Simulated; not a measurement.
**Li3AlH6, one structure, two calculations**

Cell: a COD entry, its atoms then relaxed with PBE in this cell.

```cif
data_Li3AlH6
_symmetry_space_group_name_H-M 'R-3:H'
_symmetry_Int_Tables_number 148
_cell_length_a 8.0712
_cell_length_b 8.0712
_cell_length_c 9.5130
_cell_angle_alpha 90.000
_cell_angle_beta 90.000
_cell_angle_gamma 120.000
loop_
_atom_site_label
_atom_site_type_symbol
_atom_site_symmetry_multiplicity
_atom_site_Wyckoff_symbol
_atom_site_fract_x
_atom_site_fract_y
_atom_site_fract_z
Li Li 18 f 0.9565 0.2247 0.2923
Al7 Al 3 b 0.0000 0.0000 0.5000
Al8 Al 3 a 0.0000 0.0000 0.0000
H9 H 18 f 0.4997 0.1379 0.4330
H15 H 18 f 0.1600 0.1830 0.3883
```

One atom of each set is listed; the run and its k-mesh use a cell of 20 atoms with edges of 5.64, 5.64, 5.64 Å.

First run. Method: Kohn–Sham DFT, PBE, plane waves and PAW, scalar-relativistic, 420 eV cutoff, Γ-centred 5×5×5 k-points, Fermi–Dirac smearing 0.02 eV.

```tsv
site	V_zz (10²¹ V/m²)	η
Li	-0.048	0.57
Al7	-0.42	0.00
Al8	0.64	0.00
H9	0.59	0.11
H15	0.59	0.24
```

Second run. The same atoms and settings, except that the functional is r2SCAN and the cutoff is 500 eV.

Q: What does the second run give?

A: 

| site | V_zz | η | change of V_zz |
| --- | --- | --- | --- |
| Li | -0.045 | 0.57 | 0.00 |
| Al7 | -0.48 | 0.00 | -0.06 |
| Al8 | 0.70 | 0.00 | +0.06 |
| H9 | 0.59 | 0.12 | 0.00 |
| H15 | 0.59 | 0.24 | 0.00 |

The largest change of V_zz is on Al8, from 0.64 to 0.70. In per cent, |V_zz| changes by +9 on Al, 0 on H (all sites that start above 0.5).

For the second run: With these PAW files V_zz is typically within 2 to 3 % of all-electron values, but misses above 10 % occur on Al.

Of two timed runs behind this (inputs of 20 atoms), the shorter took 30 s of wall time and the longer 33 s, on one thread of Arm Neoverse V1. Launch command: `dft run input.yaml --threads 1 --pin off --max-ram 2560MiB --backend cpu --events-out ev --progress --plain --runs-dir out`. The hosts were shared, and the program was a development build.
